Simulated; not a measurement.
# NbN (P6_3/mmc), stationary points along a deformation path

All numbers below come from an electronic-structure code, DFT PBE, scalar-relativistic, plane waves, PAW. The runs took a 420 eV cutoff, a Γ-centred 24×24×10 mesh and Gaussian smearing (0.15 eV). No spin polarisation. Energies are free energies at this smearing, counted from the undisturbed cell; pressure is positive in compression.

Reference structure (relaxed at this level; this form isn't the usual structure):

```
CELL_PARAMETERS angstrom
2.98333 0.00000 0.00000
-1.49166 2.58364 0.00000
0.00000 0.00000 5.56874
ATOMIC_POSITIONS crystal
Nb 0.33333 0.66667 0.25000
Nb 0.66667 0.33333 0.75000
N 0.00000 0.00000 0.00000
N 0.00000 0.00000 0.50000
```

At fixed volume and fractional coordinates, lengths along (0.000, 0.000, 1.000) are scaled against those across it; ρ is that ratio over its starting value. V = 10.731 Å³/atom. Δσ is the stress along the axis less the mean stress across it (compression positive).

| ρ | ΔE (meV/atom) | Δσ (GPa) | space group |
| --- | --- | --- | --- |
| 0.800 | 423.9 | 73.03 | P6_3/mmc |
| 0.850 | 240.1 | 61.33 | P6_3/mmc |
| 0.920 | 67.5 | 35.06 | P6_3/mmc |
| 0.960 | 16.6 | 18.13 | P6_3/mmc |
| 1.000 | 0.0 | -0.11 | P6_3/mmc |
| 1.050 | 25.1 | -23.06 | P6_3/mmc |
| 1.100 | 96.0 | -45.22 | P6_3/mmc |
| 1.200 | 352.6 | -86.89 | P6_3/mmc |
| 1.300 | 732.0 | -125.11 | P6_3/mmc |

How does the stress give the slope of the energy, and where is the energy stationary?

Along the path d ln(length) is 2/3 d ln ρ on the axis and −1/3 d ln ρ across it, so dE/d ln ρ = −(2/3) V Δσ: the energy falls with ρ where Δσ is positive. Δσ vanishes or changes sign between ρ = 0.960 and 1.000, a minimum (near 1.00 by linear interpolation). Pairs of stationary points between two samples would go unseen, and could change a minimum read from distant neighbours into a maximum.

Integrate that slope from ρ = 1 to 1.200 by the trapezoid rule.

With V/N in Å³ and 1 eV/Å³ = 160.2 GPa the slopes at ρ = 1.000, 1.050, 1.100, 1.200 are 5, 1030, 2019, 3880 meV/atom per unit of ln ρ. The steps add 25.2 + 70.9 + 256.6 = 352.8 meV/atom, against 352.6 from the energies; the trapezoid rule misses the curvature of the slope within each step.

In a metal these slopes depend on the k mesh and the smearing.

Cost: 9 runs of about 0.81 core-minutes in all, on AMD EPYC 9R45 (Zen 5) (shared hosts).